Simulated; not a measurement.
A plane-wave DFT run (scalar-relativistic PAW potentials unless the input names others): input and command.

```yaml
crystal:
  lattice:
    - [0.0, -4.2195237171, 0.0]
    - [0.0, 0.0, -4.2195237171]
    - [12.6585711513, -0.7033946036, 0.7033946036]
  atoms:
    - { symbol: "Y", position: [0.9583277783, 0.0416722217, 0.2499833333] }
    - { symbol: "Y", position: [0.9027611117, 0.0972388883, 0.5833166667] }
    - { symbol: "Y", position: [0.847194445, 0.152805555, 0.91665] }
    - { symbol: Al, position: [0.347194445, 0.652805555, 0.91665] }
    - { symbol: Al, position: [0.4583277783, 0.5416722217, 0.2499833333] }
    - { symbol: Al, position: [0.4027611117, 0.5972388883, 0.5833166667] }
    - { symbol: Al, position: [0.4861111117, 1.0138888883, 0.0833166667] }
    - { symbol: Al, position: [0.430544445, 1.069455555, 0.41665] }
    - { symbol: Al, position: [0.3749777783, 1.1250222217, 0.7499833333] }
    - { symbol: Al, position: [0.9861111117, 0.5138888883, 0.0833166667] }
    - { symbol: Al, position: [0.930544445, 0.569455555, 0.41665] }
    - { symbol: Al, position: [0.8749777783, 0.6250222217, 0.7499833333] }
basis:
  ecutwfc: 420
kpoints:
  mp_grid: { grid: [11, 11, 4], kspacing: 0.3 }
hamiltonian:
  xc: pbesol
scf:
  occupations: { method: gaussian, width: 0.15 }
  max_iter: 80
output:
  forces: true
  eigenvalues: true
  stress: true
```

```bash
dft run input.yaml --threads 2 --pin off --max-ram 5120MiB --backend cpu --events-out ev --progress --plain --runs-dir out
```

What will the program do with this input?

The program refuses it, because of a mesh typed together with a spacing (kpoints.mp_grid.kspacing: not typed → 0.3). Without that key it is accepted.

Abridged log:
```
Error: invalid value for `kpoints.mp_grid.kspacing`: mutually exclusive with `grid` — set one or the other
```

Cost: 1 run of about 0.0053 core-minutes, on AMD EPYC 7R43 (Zen 3) (shared hosts).